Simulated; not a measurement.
Method: DFT r2SCAN, scalar-relativistic, plane waves, PAW. All cells share a 500 eV cutoff and Γ-centred k meshes spaced at most 0.3 Å⁻¹ (0.19 for metals, 2π included).

Temperature and zero-point effects are left out. Only the structures computed here compete, so a lower one can exist. For metals, differences of a few meV/atom aren't resolved. Spin–orbit coupling is left out. No run is spin-polarised.

15 distinct structures were compared, and only named types are asked about.

(1) Which is lower for Os, the beta-tungsten (A15) or the beta-tin structure, and by how much?

(2) Which is lower for Os, the fcc or the samarium (9R) structure, and by how much?

(3) Which is lower for Os, the dhcp or the diamond structure, and by how much?

## Answers

(1) The beta-tungsten (A15) structure, by 594 meV/atom. It takes 14.5 Å³/atom against 16.0.

(2) The samarium (9R) structure, by 101 meV/atom. It takes 14.0 Å³/atom against 14.1.

(3) The dhcp structure, by 1172 meV/atom. It takes 14.1 Å³/atom against 21.0.

Timing: 23 of the runs behind this (r2SCAN cell relaxation) needed 8.6 s to 9.4 min of wall time each (median 58 s), on 1 to 4 threads (processor not recorded). The program was a development build.
